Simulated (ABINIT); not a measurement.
TiAu:

```
Au Ti
1.0
     3.25400    0.00000    0.00000
     0.00000    3.25400    0.00000
     0.00000    0.00000    3.25400
Au Ti
1 1
Direct
  0.00000 0.00000 0.00000
  0.50000 0.50000 0.50000
```

Measurements of this composition are mostly on another form, of space group No. 51.

```yaml
Program: ABINIT 10.8.3 (patched build)
Task: single point
Functional: PBEsol
Potentials_or_basis: PseudoDojo NC SR PBEsol v0.4.1 standard
Cutoff: 1143 eV
k_mesh: 8 × 8 × 8
Occupations: fermi-dirac, width 0.05 eV
Spin: no spin polarisation
```

On this cell: pressure -5.1 GPa; largest force zero by symmetry; band gap on the k mesh none (metal or under the smearing width).

The same run follows on a disturbed copy (atoms moved at random, drawn with an rms of 0.05 Å):

```
CELL_PARAMETERS angstrom
3.25400 0.00000 0.00000
0.00000 3.25400 0.00000
0.00000 0.00000 3.25400
ATOMIC_POSITIONS crystal
Au 0.00425 0.98622 0.00739
Ti 0.50773 0.50290 0.50176
```

Task: What changes?

Result: The energy (extrapolated to zero smearing) moves by +1.9 meV/atom; pressure -5.0 GPa; largest force 0.135 eV/Å; band gap on the k mesh none (metal or under the smearing width).

Forces on the atoms (eV/Å):
```
Au   0.027  0.125 -0.044
Ti  -0.027 -0.125  0.044
```

Stress tensor (GPa, compression positive):
```
-4.98  0.03 -0.01
 0.03 -5.00 -0.05
-0.01 -0.05 -4.99
```

Timing: of two timed runs behind this (PBEsol single point; inputs of 2 atoms), the shorter took 50 s of wall time and the longer 7.2 min, on one thread of AMD EPYC 7R43 (Zen 3). Launch command: `abinit run.abi > log 2>&1`. The hosts were shared with other jobs, which can slow a run.
